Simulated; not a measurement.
## Where the states of SrC2 lie

```cif
data_structure
_symmetry_space_group_name_H-M 'I4/mmm'
_symmetry_Int_Tables_number 139
_cell_length_a 4.1143
_cell_length_b 4.1143
_cell_length_c 6.7660
_cell_angle_alpha 90.000
_cell_angle_beta 90.000
_cell_angle_gamma 90.000
_cell_volume 114.53
loop_
_atom_site_label
_atom_site_type_symbol
_atom_site_symmetry_multiplicity
_atom_site_Wyckoff_symbol
_atom_site_fract_x
_atom_site_fract_y
_atom_site_fract_z
_atom_site_occupancy
Sr1 Sr 2 a 0.00000 0.00000 0.00000 1
C1 C 4 e 0.00000 0.00000 0.41200 1
```

The runs use the primitive cell with vectors (-2.057, 2.057, 3.383), (2.057, -2.057, 3.383), (2.057, 2.057, -3.383) Å, to which the k mesh refers.

The cell comes from COD entry 1522125, which wasn't checked; take it as a given geometry.

All numbers below come from DFT, PBEsol, all-electron LAPW, scalar-relativistic.

Settings: a Γ-centred 14×14×14 k mesh, Fermi–Dirac smearing of 0.03 eV, basis error target 0.5 meV/atom, no spin polarisation.

States per eV and cell, averaged over 0.4 eV, from -12.7 to 3.9 eV, with energies (bin centres) from the valence-band top; empty bins are left out. The partial columns, the largest 4 alone, are projections on Löwdin-orthogonalised atomic shells (those that the program's projection atoms carry: the occupied ones and, for some elements, an empty d or f shell; other empty shells have no column), summed over atoms of an element. Weights on diffuse s and p shells depend on that basis and aren't pure angular character.

```csv
E (eV),total,C 2p,C 2s,Sr 5s,Sr 4p
-12.6,1.55,0.39,1.02,0.07,0.05
-12.2,3.45,0.85,2.25,0.05,0.26
-3.4,2.30,1.23,0.79,0.20,0.03
-3.0,1.88,1.03,0.66,0.14,0.02
-2.6,1.14,0.73,0.28,0.09,0.01
-2.2,3.36,2.82,0.34,0.08,0.04
-1.8,4.54,4.28,0.08,0.03,0.06
-1.4,1.77,1.70,0.01,0.01,0.03
-1.0,0.85,0.63,0.10,0.09,0.01
-0.6,1.78,1.18,0.36,0.12,0.01
-0.2,2.38,1.57,0.54,0.10,0.02
1.8,0.05,0.03,0.00,0.00,0.00
2.2,0.23,0.14,0.00,0.00,0.00
2.6,0.36,0.22,0.00,0.00,0.00
3.0,0.49,0.29,0.01,0.00,0.00
3.4,0.73,0.40,0.01,0.00,0.00
3.8,1.03,0.50,0.01,0.00,0.00
```

Q: Which of the resolved shells contributes most in the top eV of the valence band?

A: C 2p, with 66 % of all states there; C 2s follows with 21 %.

The run behind this (3 atoms in its input) needed 7.6 min (wall time) on one thread of Arm Neoverse V2, with a peak memory of 3.2 GiB. Launch command: `dft run input.yaml --threads 1 --pin off --max-ram 4096MiB --backend cpu --events-out ev --progress --plain --runs-dir out`. The host was shared, so the time is rough. The program was a development build.
